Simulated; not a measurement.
CsCdF$_{3}$ at several levels of theory

One geometry, relaxed with PBE, and single points on it; plane waves with PAW potentials, scalar-relativistic unless the row names spin-orbit coupling. No spin polarisation. Meshes are on the primitive cell of 5 atoms. Gaps are the least over mesh and band path; pressure is positive in compression. Smearing is Gaussian, 0.02 eV.

```cif
data_structure
_symmetry_space_group_name_H-M 'P 1'
_symmetry_Int_Tables_number 1
_cell_length_a 4.5532
_cell_length_b 4.5532
_cell_length_c 4.5532
_cell_angle_alpha 90.000
_cell_angle_beta 90.000
_cell_angle_gamma 90.000
_cell_volume 94.39
loop_
_atom_site_label
_atom_site_type_symbol
_atom_site_fract_x
_atom_site_fract_y
_atom_site_fract_z
_atom_site_occupancy
Cs1 Cs 0.00000 0.00000 0.00000 1
Cd1 Cd 0.50000 0.50000 0.50000 1
F1 F 0.00000 0.50000 0.50000 1
F2 F 0.50000 0.00000 0.50000 1
F3 F 0.50000 0.50000 0.00000 1
```

| level | cutoff (eV) | k mesh | gap (eV) | pressure (GPa) | rough cost with bands (core-min) |
| --- | --- | --- | --- | --- | --- |
| PBE | 420 | 6×6×6 | 3.28 | 0.0 | 0.6 |

Problem. What do r2SCAN, PBE with spin-orbit coupling, PBEsol give on the same cell?

Solution.
```tsv
level	cutoff (eV)	k mesh	gap (eV)	pressure (GPa)	rough cost with bands (core-min)
r2SCAN	500	6×6×6	4.03	-2.9	0.9
PBE with spin-orbit coupling	420	6×6×6	3.27	0.0	1.3
PBEsol	420	6×6×6	3.11	-3.3	0.6
```

Spin-orbit coupling is left out except in a row that names it, which matters for the bands of heavy elements.

Symmetry holds off the tilts and polar distortions that many cubic perovskites undergo.

Hardware for the timed runs behind this: 1 to 2 threads of Arm Neoverse V2 or Intel Xeon Platinum 8488C (Sapphire Rapids). The hosts were shared, and the program was a development build.
